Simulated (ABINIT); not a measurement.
Crystal: GaAs.

```
As Ga
1.0
     3.99359    0.00000    0.00000
    -1.99680    3.45855    0.00000
     0.00000    0.00000    6.58611
As Ga
2 2
Direct
  0.66667 0.33333 0.87402
  0.33333 0.66667 0.37402
  0.66667 0.33333 0.49998
  0.33333 0.66667 0.99998
```

Measurements of this composition are mostly on another form, of space group No. 216.

Base run:

| Quantity | Value |
| --- | --- |
| Program | ABINIT 10.8.3 (patched build) |
| Functional | PBE |
| Potentials or basis | JTH PAW PBE v2.0 sp |
| Cutoff | 327 eV |
| k mesh | 6 × 6 × 3 |
| Occupations | fermi-dirac, width 0.05 eV |
| Spin | no spin polarisation |

Its results: band gap on the k mesh 0.48 eV, direct; largest force 0.018 eV/Å.

Task: The run is repeated on the same cell with these changes: functional from PBE to LDA; potentials or basis from JTH PAW PBE v2.0 sp to PseudoDojo NC SR LDA v0.4.1 standard; cutoff from 327 eV to 980 eV; valence electrons from 36 to 56. What comes out?

Result: Band gap on the k mesh 0.23 eV, direct; largest force 0.004 eV/Å.

Caveats: this set keeps more shells in the core, which shifts pressures and gaps (some runs).

Wall-clock times with 4 atoms in the input: PBE single point, 13 s on one thread of Arm Neoverse V2; LDA single point, 2.5 min on one thread of Intel Xeon Platinum 8488C (Sapphire Rapids). Launch command: `abinit run.abi > log 2>&1`. The times give a sense of scale, and aren't a controlled comparison. The hosts were shared, so the times are rough.
